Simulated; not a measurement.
Runs of the program on InGaP2. It takes space group R3m (No. 160, trigonal). Conventional cell: a = 4.055 Å, b = 4.055 Å, c = 19.903 Å, α = 90.00°, β = 90.00°, γ = 120.00°. Around In (site symmetry 3m) lie 4 P at 2.52 to 2.58 Å. Ga (site symmetry 3m) is surrounded by 4 P at 2.38 to 2.45 Å. P (site symmetry 3m) has 3 Ga at 2.45 Å and 1 In at 2.58 Å as nearest neighbours. Around P (site symmetry 3m) lie 1 Ga at 2.38 Å and 3 In at 2.52 Å. The cell comes from a database or a generator and needn't be the stable form of this composition.

```csv
task,level,cutoff (eV),gap on the mesh (eV),pressure (GPa),V0 of scaled cells (Å³/atom),B0 (GPa),largest force (eV/Å)
band structure,LDA,250,0.36,-4.4,-,-,(a)
band structure,PBEsol,249,0.48,(b),-,-,0.06
equation of state,r2SCAN,-,-,-,22.99,76,-
equation of state,PBEsol,-,-,-,22.73,74,-
band structure,r2SCAN,249,0.95,-1.9,-,-,0.05
```

Alike in all rows: potentials or basis all-electron LAPW, scalar-relativistic; no spin polarisation; cell as given; k mesh 8 × 8 × 8; smearing fermi-dirac 0.05 eV; basis error allowed 0.002 eV/atom.

**Question.** Fill in the values left out.

**Answer.** (a) 0.07; (b) -2.6.

Caveats: spin-orbit coupling is left out, which moves the levels of the heavy elements (some runs); the cell was scaled at fixed shape and fractional positions, which overstates the stiffness of a crystal with free parameters, most of all of layers and chains (some runs).

A k mesh can miss the band edges, and the runs leave out spin-orbit coupling on Ga, In.

Runs at the PBE level aren't shown here.

Wall times with 4 atoms in the input: PBEsol band structure, 50 s; LDA band structure, 50 s; r2SCAN band structure, 61 s; PBEsol equation of state, 6.5 min; r2SCAN equation of state, 6.7 min. They ran on 2 threads of Intel Xeon at 2.7 GHz. The times give a sense of scale, and aren't a controlled comparison. The hosts were shared, so the times are rough. The program was a development build.
